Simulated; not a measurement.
Random displacements in BP

Computed with an electronic-structure code, DFT r2SCAN, scalar-relativistic, plane waves, PAW. The runs took a 500 eV cutoff, a Γ-centred 6×6×6 mesh and Gaussian smearing (0.05 eV). No spin polarisation. Energies are free energies at this smearing, counted from the undisturbed cell; pressure is positive in compression.

Zero of the scan (relaxed at this level):

```
B P
1.0
     4.53653    0.00000    0.00000
     0.00000   -4.53653    0.00000
     0.00000    0.00000   -4.53653
B P
4 4
Direct
  0.00000 0.00000 0.00000
  0.50000 0.50000 0.00000
  0.50000 0.00000 0.50000
  0.00000 0.50000 0.50000
  0.75000 0.75000 0.75000
  0.25000 0.25000 0.75000
  0.25000 0.75000 0.25000
  0.75000 0.25000 0.25000
```

The atoms are displaced (Å, in the unstrained cell):

```tsv
atom	ux	uy	uz
B1	-0.124	-0.091	-0.098
B2	0.011	0.275	0.114
B3	0.270	-0.104	0.033
B4	-0.052	-0.099	0.238
P5	-0.073	-0.472	-0.239
P6	0.122	0.242	-0.061
P7	0.413	0.073	0.186
P8	-0.566	0.176	-0.174
```

Strain (Voigt, engineering shear): (0.0351, -0.0165, -0.0580, 0.0307, 0.1367, 0.0147).

Problem. What are the energy change, the stress and the forces?

Solution. ΔE = 2733.6 meV/atom; stress (xx, yy, zz, yz, xz, xy; compression positive) (27.04, 61.39, 92.34, -45.10, -12.85, -24.91) GPa.
| atom | Fx (eV/Å) | Fy | Fz |
| --- | --- | --- | --- |
| B1 | 8.97 | -4.25 | -5.74 |
| B2 | 1.07 | -6.30 | 0.78 |
| B3 | -17.54 | 27.53 | -26.09 |
| B4 | 1.35 | 1.18 | -0.86 |
| P5 | -2.28 | 11.80 | 2.02 |
| P6 | -5.91 | -0.18 | 3.35 |
| P7 | -5.59 | 0.38 | -1.61 |
| P8 | 19.93 | -30.16 | 28.15 |

Cost: 1 run of about 0.98 core-minutes, on Arm Neoverse V2 (shared hosts).